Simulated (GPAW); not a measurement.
The system is TiZn.

```
Ti Zn
1.0
     3.12375    0.00000    0.00000
     0.00000    3.12375    0.00000
     0.00000    0.00000    3.12375
Ti Zn
1 1
Direct
  0.67625 0.47595 0.57246
  0.82375 0.02405 0.92754
```

The cell comes from a database or a generator and needn't be the stable form of this composition.

The cell isn't the ideal one: atom 2 moved 1.20 Å.

| Quantity | Value |
| --- | --- |
| Program | GPAW 26.7.0 |
| Task | relaxation of cell and atoms |
| Functional | PBEsol |
| Potentials or basis | PAW data sets generated in the run's folder for this functional |
| Cutoff | 600 eV |
| Basis | pw |
| k mesh | 7 × 7 × 7 |
| Occupations | fermi-dirac, width 0.05 eV |
| Spin | no spin polarisation |

At the start: pressure 54.3 GPa; volume 15.24 Å³/atom.

Task: How do energy, volume and symmetry change on relaxing?

Result: Over 25 steps the energy falls by 2605.1 meV/atom and the volume is 14.81 Å³/atom (-2.8 %); space group Pmmm (No. 47, to 0.05 Å).

The path:
```tsv
step	energy change (eV)	largest force (eV/Å)	pressure (GPa)	volume (Å³)
1	0.0000	12.0117	54.35	30.48
2	-3.3722	3.4992	8.34	34.05
3	-3.9133	2.4310	-0.92	35.08
4	-4.4092	1.5629	-9.13	35.68
5	-4.7134	1.0528	-11.86	35.08
6	-4.9493	0.5938	-9.47	33.23
7	-5.0086	0.6166	-6.71	32.13
8	-5.1080	0.5055	-0.55	30.08
9	-5.1465	0.1001	3.25	29.08
10	-5.1549	0.1185	1.97	29.35
11	-5.1695	0.1534	-0.04	29.80
12	-5.1817	0.1579	-1.26	30.08
13	-5.1894	0.1576	-1.42	30.10
14	-5.1932	0.1672	-0.90	29.96
15	-5.1968	0.1671	-0.21	29.78
16	-5.2012	0.1413	0.49	29.59
17	-5.2046	0.0970	0.64	29.55
18	-5.2062	0.0746	0.32	29.62
19	-5.2084	0.0801	-0.04	29.69
20	-5.1900	0.2508	-1.23	29.97
21	-5.2098	0.0669	-0.19	29.72
22	-5.2102	0.0583	-0.18	29.71
23	-5.2103	0.0320	-0.04	29.66
24	-5.2102	0.0235	0.05	29.64
25	-5.2101	0.0176	0.08	29.63
```

Final structure:
```xyz
2
Lattice="2.8641 0.0038 -0.0133 -0.0044 3.7566 -0.0003 0.0099 -0.0002 2.7535" Properties=species:S:1:pos:R:3 pbc="T T T"
Ti    1.4343    1.8811    1.3688
Zn    2.8747    0.0027    2.7413
```

Caveat: the real-space grid changes only in steps as the cell moves.

Run time: a run of the PBEsol cell relaxation behind this (2 atoms in its input) took 38 min (wall time) on one thread of Arm Neoverse V2. The host was shared with other jobs.
